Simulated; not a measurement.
**TlZnSClO4: do the settings matter for the field gradients?**

Cell: an entry of the Crystallography Open Database (COD).

Space group P2_1/c (No. 14); a = 7.2780, b = 9.5510, c = 8.0920 Å, β = 93.97°.

```csv
site,Wyckoff,site symmetry,x,y,z
Zn,4e,1,0.9034,0.2014,0.4607
Tl,4e,1,0.3693,0.0890,0.2098
S,4e,1,0.1111,0.4365,0.2693
Cl,4e,1,0.6219,0.1841,0.5415
O17,4e,1,0.9635,0.3825,0.3692
O21,4e,1,0.1103,0.3568,0.1122
O25,4e,1,0.0597,0.5843,0.2364
O29,4e,1,0.2896,0.4252,0.3553
```

One atom of each set is listed.

Reference run. All values are calculated (DFT, PBE, plane waves and PAW, scalar-relativistic, 420 eV cutoff, Γ-centred 3×2×3 k-points, Fermi–Dirac smearing 0.02 eV), not measured.

**Question.** The input is changed as follows: `kpoints.mp_grid.shift`: not typed → [0.5, 0.5, 0.5]. What happens to V_zz (10²¹ V/m²) and η?

**Answer.** 

```tsv
site	V_zz reference	η reference	V_zz changed	η changed
Zn	2.44	0.98	2.45	0.98
Tl	6.47	0.39	6.46	0.39
S	-2.69	0.54	-2.69	0.54
Cl	12.16	0.03	12.16	0.03
O17	14.01	0.25	14.01	0.25
O21	13.37	0.21	13.37	0.21
O25	13.41	0.27	13.40	0.27
O29	11.75	0.10	11.75	0.10
```

No V_zz moves by more than 0.01. SCF iterations: 9 and 9.

On the reference run: The calculated pressure of 5 GPa (PBE) comes largely from the unrelaxed atoms: it is 1.8 GPa once they are relaxed in the same cell. The largest force is 2.0 eV/Å, so the atoms aren't at the calculated equilibrium and relaxing them would move these values. Spin–orbit coupling is left out, which by the program's warning shifts gradients at and beside heavy atoms such as Tl by some per cent, and by up to a factor of two.

Time and hardware: 3 timed runs behind this (inputs of 32 atoms) needed 54 s to 6.9 min of wall time each, on one thread of Arm Neoverse V2. Launch command: `dft run input.yaml --threads 1 --pin off --max-ram 3072MiB --backend cpu --events-out ev --progress --plain --runs-dir out`. The hosts were shared, so the times are rough. The program was a development build.
